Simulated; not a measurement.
# H₃C₂, a database entry at a rescaled volume

```xyz
10
Lattice="3.6083 3.2537 0.0000 3.6083 -3.2537 0.0000 0.7882 0.0000 -4.0348" Properties=species:S:1:pos:R:3 pbc="T T T"
C     1.2900    0.0000   -3.6963
C     6.7148    0.0000   -0.3385
C     2.5383    0.0000   -2.9010
C     5.4665    0.0000   -1.1338
H     2.3051    0.0000   -1.8258
H     5.6997    0.0000   -2.2091
H     3.1429    0.8733   -3.1145
H     4.8619    0.8733   -0.9203
H     4.8619   -0.8733   -0.9203
H     3.1429   -0.8733   -3.1145
```

Level: PBE, no spin polarisation; 420 eV; 5×5×6 Γ-centred mesh; fermi-dirac occupations (width 0.029 eV); the program, fixed geometry.

- Stress: The pressure is 1.1 GPa (compression positive), so with the atoms held at these fractions the cell would first expand; the forces are large, so a full relaxation may end otherwise. The principal stresses -1.8, 1.6, 3.6 GPa differ, so its shape would change too.
- Band edges: Within 0.7 eV of the edges, the states project mainly on C p (88 %) below the gap and on C p (44 %) and H s (33 %) above it.
- Electronic structure: The gap is 4.81 eV, indirect (the least direct gap found is 5.23 eV). A semilocal functional usually gives too small a gap.
- Forces: The largest is on C4 (and as large on other atoms): 1.13 eV/Å, components (1.13, 0.00, 0.09). It makes 123° with the line to a nearest neighbour, H8 at 1.08 Å.
- Formation energy: 0.06 eV an atom against the elements' usual phases (free molecules for gases, crystals otherwise, with no correction for O₂ or N₂), so at this geometry it isn't bound against them. Relaxing would lower it.

Origin: a database entry at a rescaled volume.

Cost: the run behind this (10 atoms in its input) took 2.2 min on one thread (processor not recorded). The program was a development build.
